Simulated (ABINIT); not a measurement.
Runs of ABINIT 10.8.3 (patched build) on ZrO2. Symmetry: Fm-3m, No. 225, cubic system. Conventional cell: a = 5.090 Å, b = 5.090 Å, c = 5.090 Å, α = 90.00°, β = 90.00°, γ = 90.00°. Around Zr (site symmetry m-3m) lie 8 O at 2.20 Å. O (site symmetry -43m) is surrounded by 4 Zr at 2.20 Å. Measurements of this composition are mostly on another form, of space group No. 14.

```tsv
task	level	U	cell	double counting (usepawu)	cell freedom (optcell)	cutoff smearing ecutsm (Ha)	optimiser (ionmov)	force stop (Ha/bohr)	gap on the mesh (eV)	pressure (GPa)
single point	PBE+U	Zr d U = 6 eV	as given	1	-	-	-	-	4.48	(d)
relaxation of cell and atoms	PBE	-	relaxed to 30 GPa	-	2	0.5	2	0.0005	3.65	30.0
relaxation of cell and atoms	PBE	-	relaxed	-	2	0.5	2	0.0005	3.36	0.0
relaxation of cell and atoms	PBE	-	relaxed to 10 GPa	-	2	0.5	2	0.0005	3.47	10.0
single point	PBE+U	Zr d U = 0 eV	as given	1	-	-	-	-	3.40	(b)
single point	PBE+U	Zr d U = 4 eV	as given	1	-	-	-	-	4.12	(a)
relaxation of cell and atoms	PBE	-	relaxed to 20 GPa	-	2	0.5	2	0.0005	3.57	20.0
relaxation of cell and atoms	PBE	-	relaxed to 5 GPa	-	2	0.5	2	0.0005	3.42	5.0
single point	PBE+U	Zr d U = 2 eV	as given	1	-	-	-	-	3.76	(c)
single point	PBE+U	Zr d U = 8 eV	as given	1	-	-	-	-	4.70	13.2
```

Alike in all rows: potentials or basis JTH PAW PBE v2.0; no spin polarisation; k mesh 9 × 9 × 9; cutoff (eV) 626; smearing fermi-dirac 0.05 eV.

Task: Fill in the values left out.

Result: (a) 8.1; (b) 3.1; (c) 5.5; (d) 10.6.

Caveats: an odd mesh through Γ misses points on the zone boundary, where band edges often lie.

A k mesh can miss the band edges, and the runs leave out spin-orbit coupling on Zr.

Wall times with 3 atoms in the input: PBE+U single point (5 runs), 25 to 28 s each on one thread of AMD EPYC 7R43 (Zen 3); PBE cell relaxation (5 runs), 62 to 87 s each on one thread of Arm Neoverse V2. Launch command: `abinit run.abi > log 2>&1`. Each time covers all that its run computed. The hosts were shared with other jobs, which can slow a run.
